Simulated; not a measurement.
Crystal: TiPt3.

```xyz
4
Lattice="3.8970 0.0000 0.0000 0.0000 3.8970 0.0000 0.0000 0.0000 3.8970" Properties=species:S:1:pos:R:3 pbc="T T T"
Pt    1.9485    1.9485    0.0000
Pt    1.9485    0.0000    1.9485
Pt    0.0000    1.9485    1.9485
Ti    0.0000    0.0000    0.0000
```

Base run:

```yaml
Program: an electronic-structure code
Functional: PBE
Potentials_or_basis: all-electron LAPW, scalar-relativistic
Cutoff: 255 eV (chosen from the basis error)
Basis_error_allowed: 0.002 eV/atom
k_mesh: 7 × 7 × 7
Occupations: fermi-dirac, width 0.05 eV
Spin: no spin polarisation
```

Its results: pressure 10.1 GPa.

Problem. The run is repeated on the same cell with these changes: functional from PBE to r2SCAN. What comes out?

Solution. Pressure 5.0 GPa.

Time and hardware: of two timed runs behind this (inputs of 4 atoms), the shorter took 38 s of wall time and the longer 39 s, on 2 threads of Arm Neoverse V2. The hosts were shared, so the times are rough. The program was a development build.
